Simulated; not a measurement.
Ta: equation of state with r2SCAN

**Measured values to compare with.**

From “Refinement of the equation of state of tantalum”, 2004, arxiv:cond-mat/0403080, for a bulk crystal of Ta: bulk modulus 194 GPa.

Ta:

```
Ta
1.0
    -1.65128    1.65128    1.65128
     1.65128   -1.65128    1.65128
     1.65128    1.65128   -1.65128
Ta
1
Cartesian
  0.0000 0.0000 0.0000
```

```json
{
 "Program": "unnamed code",
 "Task": "equation of state",
 "Functional": "r2SCAN",
 "Potentials or basis": "all-electron LAPW, scalar-relativistic",
 "Basis error allowed": "0.001 eV/atom",
 "k mesh": "11 × 11 × 11",
 "Occupations": "fermi-dirac, width 0.05 eV",
 "Spin": "no spin polarisation"
}
```

| Item | Value |
| --- | --- |
| Equilibrium volume | 18.01 Å³/atom |
| Bulk modulus | 199 GPa |
| Pressure derivative of the bulk modulus | 3.6 |

Energy against volume, from the lowest point:
| volume (Å³/atom) | energy (meV/atom) |
| --- | --- |
| 16.930 | 43.71 |
| 17.290 | 18.64 |
| 17.650 | 4.44 |
| 18.010 | 0.00 |
| 18.371 | 4.40 |
| 18.731 | 16.97 |
| 19.091 | 37.03 |

All runs of the series together: 85 s on 1 thread of Arm Neoverse V1, with other jobs on the host.

Against the measured bulk modulus of Ta, 194 GPa (quoted in “Refinement of the equation of state of tantalum”, 2004, arxiv:cond-mat/0403080), the calculated 199 GPa is off by +2.3 %. The fit is for a static lattice scaled at fixed shape and fixed fractional positions.

Spin-orbit coupling is left out, which matters for the levels of Ta.
